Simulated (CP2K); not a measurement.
# InTe (Fm-3m) in CP2K: further runs

The runs below take InTe through band structure, with PBEsol, LDA.

Everything below comes from runs of CP2K 2026.2. Logs are shortened: lines on timing, memory, paths and dates and some standing lists are left out, and cuts for length are marked.

## 1. The crystal as given

It takes space group Fm-3m (No. 225, cubic). The conventional cell has a = 6.160 Å, b = 6.160 Å, c = 6.160 Å, α = 90.00°, β = 90.00°, γ = 90.00°. Te (site symmetry m-3m) is surrounded by 6 In at 3.08 Å. In (site symmetry m-3m) is surrounded by 6 Te at 3.08 Å.

## 2. Band structure, PBEsol

inte_bands.inp

```
&GLOBAL
  PROJECT inte_bands
  RUN_TYPE ENERGY_FORCE
  PRINT_LEVEL LOW
&END GLOBAL
&FORCE_EVAL
  METHOD QS
  STRESS_TENSOR ANALYTICAL
  &DFT
    BASIS_SET_FILE_NAME BASIS_MOLOPT_UZH
    POTENTIAL_FILE_NAME POTENTIAL_UZH
    &MGRID
      CUTOFF 450
      REL_CUTOFF 60
      NGRIDS 5
    &END MGRID
    &QS
      METHOD GPW
      EPS_DEFAULT 1.0E-10
    &END QS
    &KPOINTS
      SCHEME MONKHORST-PACK 8 8 8
      GAMMA_CENTERED T
      SYMMETRY T
      SYMMETRY_BACKEND SPGLIB
    &END KPOINTS
    &SCF
      SCF_GUESS ATOMIC
      EPS_SCF 1.0E-6
      MAX_SCF 100
      ADDED_MOS 10
      CHOLESKY OFF
      EPS_EIGVAL 1.0E-7
      &DIAGONALIZATION ON
        ALGORITHM STANDARD
      &END DIAGONALIZATION
      &MIXING ON
        METHOD BROYDEN_MIXING
        ALPHA 0.4
        BETA 1.5
        NBUFFER 8
      &END MIXING
      &SMEAR ON
        METHOD FERMI_DIRAC
        ELECTRONIC_TEMPERATURE [K] 580.226
      &END SMEAR
    &END SCF
    &XC
      &XC_FUNCTIONAL
        &GGA_X_PBE_SOL
        &END GGA_X_PBE_SOL
        &GGA_C_PBE_SOL
        &END GGA_C_PBE_SOL
      &END XC_FUNCTIONAL
    &END XC
    &PRINT
      &KPOINTS ON
      &END KPOINTS
      &MULLIKEN ON
      &END MULLIKEN
      &MO ON
        ENERGIES T
        OCCUPATION_NUMBERS T
        &EACH
          QS_SCF 0
        &END EACH
        ADD_LAST NUMERIC
      &END MO
      &LOWDIN ON
      &END LOWDIN
      &HIRSHFELD ON
        SHAPE_FUNCTION DENSITY
      &END HIRSHFELD
      &BAND_STRUCTURE
        FILE_NAME bands.bs
        ADDED_MOS 4
        &KPOINT_SET
          UNITS B_VECTOR
          NPOINTS 8
          SPECIAL_POINT GAMMA 0.00000000 0.00000000 0.00000000
          SPECIAL_POINT X 0.50000000 0.00000000 0.50000000
          SPECIAL_POINT W 0.50000000 0.25000000 0.75000000
          SPECIAL_POINT K 0.37500000 0.37500000 0.75000000
          SPECIAL_POINT GAMMA 0.00000000 0.00000000 0.00000000
          SPECIAL_POINT L 0.50000000 0.50000000 0.50000000
          SPECIAL_POINT U 0.62500000 0.25000000 0.62500000
          SPECIAL_POINT W 0.50000000 0.25000000 0.75000000
          SPECIAL_POINT L 0.50000000 0.50000000 0.50000000
          SPECIAL_POINT K 0.37500000 0.37500000 0.75000000
        &END KPOINT_SET
        &KPOINT_SET
          UNITS B_VECTOR
          NPOINTS 8
          SPECIAL_POINT U 0.62500000 0.25000000 0.62500000
          SPECIAL_POINT X 0.50000000 0.00000000 0.50000000
        &END KPOINT_SET
      &END BAND_STRUCTURE
    &END PRINT
  &END DFT
  &SUBSYS
    &CELL
      ABC 4.3557777721 4.3557777721 4.3557777721
      ALPHA_BETA_GAMMA 59.9999999999 59.9999999994 59.9999999996
      PERIODIC XYZ
    &END CELL
    &COORD
      SCALED
      Te  0.5000000000 0.5000000000 0.5000000000
      In  0.0000000000 0.0000000000 0.0000000000
    &END COORD
    &KIND Te
      BASIS_SET TZVP-MOLOPT-PBE-GTH-q6
      POTENTIAL GTH-PBE-q6
    &END KIND
    &KIND In
      BASIS_SET TZVP-MOLOPT-PBE-GTH-q13
      POTENTIAL GTH-PBE-q13
    &END KIND
    &PRINT
      &ATOMIC_COORDINATES ON
      &END ATOMIC_COORDINATES
      &CELL ON
      &END CELL
      &SYMMETRY ON
      &END SYMMETRY
    &END PRINT
  &END SUBSYS
  &PRINT
    &FORCES ON
    &END FORCES
    &STRESS_TENSOR ON
    &END STRESS_TENSOR
  &END PRINT
&END FORCE_EVAL
```

Potentials or basis: POTENTIAL_UZH Te GTH-PBE-q6, In GTH-PBE-q13; TZVP-MOLOPT-PBE-GTH basis.

Run with:

```sh
$ OMP_NUM_THREADS=1 cp2k.psmp -i inte_bands.inp -o inte_bands.out
```

inte_bands.out:

```text

 CP2K| version string:                                       CP2K version 2026.2
 CP2K| Input file name                                            inte_bands.inp

 GLOBAL| Force Environment number                                              1
 GLOBAL| Basis set file name                                    BASIS_MOLOPT_UZH
 GLOBAL| Potential file name                                       POTENTIAL_UZH
 GLOBAL| MM Potential file name                                     MM_POTENTIAL
 GLOBAL| Coordinate file name                                      __STD_INPUT__
 GLOBAL| Method name                                                        CP2K
 GLOBAL| Project name                                                 inte_bands
 GLOBAL| Run type                                                   ENERGY_FORCE
 GLOBAL| FFT library                                                       FFTW3
 GLOBAL| Diagonalization library                                       ScaLAPACK
 GLOBAL| Cholesky decomposition library                                ScaLAPACK
 GLOBAL| DGEMM library                                                      BLAS
 GLOBAL| Direct generalized diagonalization requested                          F
 GLOBAL| Matrix multiplication library                                 ScaLAPACK
 GLOBAL| Global print level                                                  LOW
 GLOBAL| Total number of message passing processes                             1
 GLOBAL| Number of threads for this process                                    1
 GLOBAL| CPU model name                                                  UNKNOWN

 CELL| Volume [angstrom^3]:                                            58.436224
 CELL| Vector a [angstrom]:       4.356     0.000     0.000   |a| =     4.355778
 CELL| Vector b [angstrom]:       2.178     3.772     0.000   |b| =     4.355778
 CELL| Vector c [angstrom]:       2.178     1.257     3.556   |c| =     4.355778
 CELL| Angle (b,c), alpha [degree]:                                    60.000000
 CELL| Angle (a,c), beta  [degree]:                                    60.000000
 CELL| Angle (a,b), gamma [degree]:                                    60.000000
 CELL| Numerically orthorhombic:                                              NO
 CELL| Periodicity                                                           XYZ

 CELL_REF| Volume [angstrom^3]:                                        58.436224
 CELL_REF| Vector a [angstrom     4.356     0.000     0.000   |a| =     4.355778
 CELL_REF| Vector b [angstrom     2.178     3.772     0.000   |b| =     4.355778
 CELL_REF| Vector c [angstrom     2.178     1.257     3.556   |c| =     4.355778
 CELL_REF| Angle (b,c), alpha [degree]:                                60.000000
 CELL_REF| Angle (a,c), beta  [degree]:                                60.000000
 CELL_REF| Angle (a,b), gamma [degree]:                                60.000000
 CELL_REF| Numerically orthorhombic:                                          NO
 CELL_REF| Periodicity                                                       XYZ
[... 9 lines left out ...]
 TOTAL NUMBERS AND MAXIMUM NUMBERS

  Total number of            - Atomic kinds:                                   2
                             - Atoms:                                          2
                             - Shell sets:                                     2
                             - Shells:                                        17
                             - Primitive Cartesian functions:                 10
                             - Cartesian basis functions:                     58
                             - Spherical basis functions:                     51

  Maximum angular momentum of- Orbital basis functions:                        3
                             - Local part of the GTH pseudopotential:          0
                             - Non-local part of the GTH pseudopotential:      4

 MODULE QUICKSTEP: ATOMIC COORDINATES IN ANGSTROM

   Atom Kind Element         X             Y             Z       Z(eff)     Mass
      1    1 Te   52      4.355778      2.514809      1.778239   6.0000 127.6000
      2    2 In   49      0.000000      0.000000      0.000000  13.0000 114.8180

 Crystal Symmetry Information
       International Symbol:                                               Fm-3m
       Point Group Symbol:                                                  m-3m
       Schoenflies Symbol:                                                  Oh^5
       Number of Symmetry Operations:                                         48

 SCF PARAMETERS         Density guess:                                    ATOMIC
                        --------------------------------------------------------
                        max_scf:                                             100
[... 7 lines left out ...]
                        --------------------------------------------------------
                        level_shift [a.u.]:                             0.000000
[... 96 lines left out ...]
  Fermi energy:                                                 0.22124330295900

  Total energy:                                               -64.39501160270895
  Total energy (extrapolated to T->0):                        -64.39481536386582

 MO| EIGENVALUES AND OCCUPATION NUMBERS FOR K POINT 1
 MO|
 MO|  Index      Eigenvalue [a.u.]        Eigenvalue [eV]             Occupation
 MO|      1              -0.319991              -8.707394               2.000000
 MO|      2              -0.319991              -8.707394               2.000000
 MO|      3              -0.317886              -8.650119               2.000000
 MO|      4              -0.316926              -8.624008               2.000000
 MO|      5              -0.316926              -8.624008               2.000000
 MO|      6              -0.210720              -5.733992               2.000000
[... 90 lines left out ...]
 MO|     19               0.775274              21.096287               0.000000
 MO|     20               0.775274              21.096288               0.000000
 MO| Sum:                                                              20.000000
 MO| E(Fermi):            0.221243 a.u.          6.020336 eV
 MO| Band gap:            0.217542 a.u.          5.919632 eV

 MO| EIGENVALUES AND OCCUPATION NUMBERS FOR K POINT 5
 MO|
 MO|  Index      Eigenvalue [a.u.]        Eigenvalue [eV]             Occupation
 MO|      1              -0.325415              -8.854998               2.000000
 MO|      2              -0.318581              -8.669043               2.000000
 MO|      3              -0.318379              -8.663527               2.000000
 MO|      4              -0.316399              -8.609650               2.000000
 MO|      5              -0.316307              -8.607141               2.000000
 MO|      6              -0.182268              -4.959767               2.000000
[... 12 lines left out ...]
 MO|     19               0.750967              20.434842               0.000000
 MO|     20               0.786137              21.391862               0.000000
 MO| Sum:                                                              20.000000
 MO| E(Fermi):            0.221243 a.u.          6.020336 eV
 MO| Band gap:            0.202953 a.u.          5.522624 eV

 MO| EIGENVALUES AND OCCUPATION NUMBERS FOR K POINT 6
 MO|
 MO|  Index      Eigenvalue [a.u.]        Eigenvalue [eV]             Occupation
 MO|      1              -0.324475              -8.829407               2.000000
 MO|      2              -0.319068              -8.682294               2.000000
 MO|      3              -0.317999              -8.653185               2.000000
 MO|      4              -0.316701              -8.617881               2.000000
 MO|      5              -0.316412              -8.610010               2.000000
 MO|      6              -0.180801              -4.919854               2.000000
[... 220 lines left out ...]
 MO|     19               0.776616              21.132785               0.000000
 MO|     20               0.828641              22.548475               0.000000
 MO| Sum:                                                              18.616245
 MO| E(Fermi):            0.221243 a.u.          6.020336 eV

 [... the levels of further k-points ...]

 !-----------------------------------------------------------------------------!
                     Mulliken Population Analysis

 #  Atom  Element  Kind  Atomic population                           Net charge
       1     Te       1          5.993421                              0.006579
       2     In       2         13.006579                             -0.006579
 # Total charge                             19.000000                 -0.000000

 !-----------------------------------------------------------------------------!

 !-----------------------------------------------------------------------------!
                           Hirshfeld Charges

  #Atom  Element  Kind  Ref Charge     Population                    Net charge
      1       Te     1       6.000          6.108                        -0.108
      2       In     2      13.000         12.892                         0.108

  Total Charge                                                           -0.000
 !-----------------------------------------------------------------------------!

 LOWDIN POPULATION ANALYSIS

 #  Atom  Element  Kind  Atomic population                           Net charge
       1     Te       1          4.544756                              1.455244
       2     In       2         14.455244                             -1.455244
 # Total charge                             19.000000                 -0.000000

 KPOINTS| Band Structure Calculation
 KPOINTS| Number of k-point sets                                               2
 KPOINTS| Number of added MOs/bands                                            4
 KPOINTS| Number of k-points in set    1                                      73
 KPOINTS| In units of b-vector [2pi/Bohr]
 KPOINTS| Special point     1       GAMMA     0.000000     0.000000     0.000000
 KPOINTS| Special point     2           X     0.500000     0.000000     0.500000
 KPOINTS| Special point     3           W     0.500000     0.250000     0.750000
 KPOINTS| Special point     4           K     0.375000     0.375000     0.750000
 KPOINTS| Special point     5       GAMMA     0.000000     0.000000     0.000000
 KPOINTS| Special point     6           L     0.500000     0.500000     0.500000
 KPOINTS| Special point     7           U     0.625000     0.250000     0.625000
 KPOINTS| Special point     8           W     0.500000     0.250000     0.750000
 KPOINTS| Special point     9           L     0.500000     0.500000     0.500000
 KPOINTS| Special point    10           K     0.375000     0.375000     0.750000
 KPOINTS| Number of k-points in set    2                                       9
 KPOINTS| In units of b-vector [2pi/Bohr]
 KPOINTS| Special point     1           U     0.625000     0.250000     0.625000
 KPOINTS| Special point     2           X     0.500000     0.000000     0.500000

 ENERGY| Total FORCE_EVAL ( QS ) energy [hartree]            -64.395012572515441

 FORCES| Atomic forces [hartree/bohr]
 FORCES|   Atom     x               y               z               |f|
 FORCES|      1 -2.24176347E-14 -7.74504717E-14 -3.07415754E-13   3.17813737E-13
 FORCES|      2 -7.95820022E-15 -7.52930997E-16 -1.01499614E-14   1.29198132E-14
 FORCES| Sum    -3.03758349E-14 -7.82034027E-14 -3.17565715E-13
 FORCES| Total atomic force                                       3.28460724E-13

 STRESS| Analytical stress tensor [bar]
 STRESS|                        x                   y                   z
 STRESS|      x        1.05211587823E+04  -6.32717037647E-03  -4.68462726667E-03
 STRESS|      y       -6.32717037647E-03   1.05211605694E+04  -2.05045902103E-03
 STRESS|      z       -4.68462726667E-03  -2.05045902103E-03   1.05211585910E+04
 STRESS| 1/3 Trace                                             1.05211593142E+04
 STRESS| Determinant                                           1.16463755572E+12

 STRESS| Eigenvectors and eigenvalues of the analytical stress tensor [bar]
 STRESS|                        1                   2                   3
 STRESS| Eigenvalues   1.05211503440E+04   1.05211611488E+04   1.05211664499E+04
 STRESS|      x           0.678557720355     -0.218019765139     -0.701446221855
 STRESS|      y           0.523238875367     -0.526754730556      0.669888448282
 STRESS|      z           0.515539037757      0.821581910613      0.243357072433
```

Wall time 40 s (1 thread of Arm Neoverse V2, shared host); peak memory 0.36 GiB.

Results:

```yaml
Free_energy: -1752.2774 eV
Pressure: 1.1 GPa
Band_gap_on_the_k_mesh: none (metal or under the smearing width)
Mulliken_charges: Te +0.01; In -0.01 e
Hirshfeld_charges: Te -0.11; In +0.11 e
```

Levels at the corners of the path, in eV from the Fermi level:
```
point  band 8  band 9  band 10  band 11  band 12  band 13
    Γ   -1.69   -1.69    -1.69     5.35     5.35     5.35
    X   -4.18   -3.38    -3.38     2.58     6.94     6.94
    W   -4.58   -4.58     0.27     2.44     5.26     5.26
    K   -4.97   -2.84    -1.57     3.91     4.69     5.82
    Γ   -1.69   -1.69    -1.69     5.35     5.35     5.35
    L   -1.42   -1.42     0.92     1.79     1.79     2.08
    U   -4.97   -2.84    -1.57     3.91     4.69     5.82
    W   -4.58   -4.58     0.27     2.44     5.26     5.26
    L   -1.42   -1.42     0.92     1.79     1.79     2.08
    K   -4.97   -2.84    -1.57     3.91     4.69     5.82
    U   -4.97   -2.84    -1.57     3.91     4.69     5.82
    X   -4.18   -3.38    -3.38     2.58     6.94     6.94
```

Caveat: Mulliken charges move with the basis; the potentials were made for another functional, which shifts forces and pressure; spin-orbit coupling is left out, which moves the levels of the heavy elements; the basis of atomic orbitals isn't converged, which shifts pressures, moduli and gaps.

## 3. Band structure, LDA

inte_bands.inp: that of step 2 with these lines changed.

```diff
@@ -10,3 +10,3 @@
     BASIS_SET_FILE_NAME BASIS_MOLOPT_UZH
-    POTENTIAL_FILE_NAME POTENTIAL_UZH
+    POTENTIAL_FILE_NAME GTH_POTENTIALS
     &MGRID
@@ -49,6 +49,6 @@
       &XC_FUNCTIONAL
-        &GGA_X_PBE_SOL
-        &END GGA_X_PBE_SOL
-        &GGA_C_PBE_SOL
-        &END GGA_C_PBE_SOL
+        &LDA_X
+        &END LDA_X
+        &LDA_C_PW
+        &END LDA_C_PW
       &END XC_FUNCTIONAL
@@ -68,13 +68,8 @@
       &END MO
-      &LOWDIN ON
-      &END LOWDIN
-      &HIRSHFELD ON
-        SHAPE_FUNCTION DENSITY
-      &END HIRSHFELD
       &BAND_STRUCTURE
         FILE_NAME bands.bs
-        ADDED_MOS 4
+        ADDED_MOS 2
         &KPOINT_SET
           UNITS B_VECTOR
-          NPOINTS 8
+          NPOINTS 10
           SPECIAL_POINT GAMMA 0.00000000 0.00000000 0.00000000
@@ -92,3 +87,3 @@
           UNITS B_VECTOR
-          NPOINTS 8
+          NPOINTS 10
           SPECIAL_POINT U 0.62500000 0.25000000 0.62500000
@@ -106,4 +101,3 @@
     &COORD
-      SCALED
-      Te  0.5000000000 0.5000000000 0.5000000000
+      Te  4.3557777721 2.5148094692 1.7782388291
       In  0.0000000000 0.0000000000 0.0000000000
@@ -112,3 +106,3 @@
       BASIS_SET TZVP-MOLOPT-PBE-GTH-q6
-      POTENTIAL GTH-PBE-q6
+      POTENTIAL GTH-PADE-q6
     &END KIND
@@ -116,3 +110,3 @@
       BASIS_SET TZVP-MOLOPT-PBE-GTH-q13
-      POTENTIAL GTH-PBE-q13
+      POTENTIAL GTH-PADE-q13
     &END KIND
@@ -123,4 +117,2 @@
       &END CELL
-      &SYMMETRY ON
-      &END SYMMETRY
     &END PRINT
```

Potentials or basis: GTH_POTENTIALS Te GTH-PADE-q6, In GTH-PADE-q13; TZVP-MOLOPT-PBE-GTH basis.

Run with:

```sh
$ OMP_NUM_THREADS=1 cp2k.psmp -i inte_bands.inp -o inte_bands.out
```

It took 37 s on 1 thread of Arm Neoverse V2, shared host; peak memory 0.35 GiB.

Results (log left out):

| Quantity | Value |
| --- | --- |
| Free energy | -1758.9751 eV |
| Pressure | -1.0 GPa |
| Band gap on the k mesh | none (metal or under the smearing width) |
| Mulliken charges | Te +0.20; In -0.20 e |

Levels at the corners of the path, in eV from the Fermi level:
```csv
point,band 8,band 9,band 10,band 11,band 12,band 13
Γ,-1.67,-1.67,-1.67,5.37,5.37,5.37
X,-4.22,-3.32,-3.32,2.78,6.92,6.92
W,-4.49,-4.49,0.25,2.51,5.40,5.40
K,-4.88,-2.78,-1.55,4.02,4.71,5.89
Γ,-1.67,-1.67,-1.67,5.37,5.37,5.37
L,-1.39,-1.39,1.02,1.87,1.87,2.04
U,-4.88,-2.78,-1.55,4.02,4.71,5.89
W,-4.49,-4.49,0.25,2.51,5.40,5.40
L,-1.39,-1.39,1.02,1.87,1.87,2.04
K,-4.88,-2.78,-1.55,4.02,4.71,5.89
U,-4.88,-2.78,-1.55,4.02,4.71,5.89
X,-4.22,-3.32,-3.32,2.78,6.92,6.92
```

Caveat: Mulliken charges move with the basis; spin-orbit coupling is left out, which moves the levels of the heavy elements; the basis of atomic orbitals isn't converged, which shifts pressures, moduli and gaps.
